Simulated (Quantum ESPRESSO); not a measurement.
The system is LiAg.

```
Ag Li
1.0
     3.16800    0.00000    0.00000
     0.00000    3.16800    0.00000
     0.00000    0.00000    3.16800
Ag Li
1 1
Direct
  0.50000 0.50000 0.50000
  0.00000 0.00000 0.00000
```

| Property | Result |
| --- | --- |
| Program | Quantum ESPRESSO 7.5 |
| Task | single point |
| Functional | PBE |
| Potentials or basis | SSSP 1.3 efficiency PBE |
| Cutoff | 816 eV |
| Density cutoff | 5987 eV |
| k mesh | 8 × 8 × 8 |
| Occupations | fermi-dirac, width 0.05 eV |
| Spin | no spin polarisation |

On this cell: pressure 0.3 GPa; largest force zero by symmetry; band gap on the k mesh none (metal or under the smearing width).

The same run follows on a disturbed copy (atoms moved at random, drawn with an rms of 0.05 Å):

```xyz
2
Lattice="3.1680 0.0000 0.0000 0.0000 3.1680 0.0000 0.0000 0.0000 3.1680" Properties=species:S:1:pos:R:3 pbc="T T T"
Ag    1.5426    1.5921    1.5563
Li    0.0593    0.0257    0.0669
```

Problem. What does the disturbed cell give?

Solution. The energy (extrapolated to zero smearing) moves by +11.6 meV/atom; pressure 0.6 GPa; largest force 0.336 eV/Å; band gap on the k mesh none (metal or under the smearing width).

Forces on the atoms (eV/Å):
```
Ag   0.243  0.043  0.229
Li  -0.243 -0.043 -0.229
```

Stress tensor (GPa, compression positive):
```
0.50 0.05 0.26
0.05 0.70 0.05
0.26 0.05 0.52
```

Time and hardware: of two timed runs behind this (PBE single point; inputs of 2 atoms), the shorter took 17 s of wall time and the longer 1.8 min, on one thread of Arm Neoverse V1. Launch command: `OMP_NUM_THREADS=1 pw.x -in pw.in > pw.out`. The hosts were shared with other jobs.
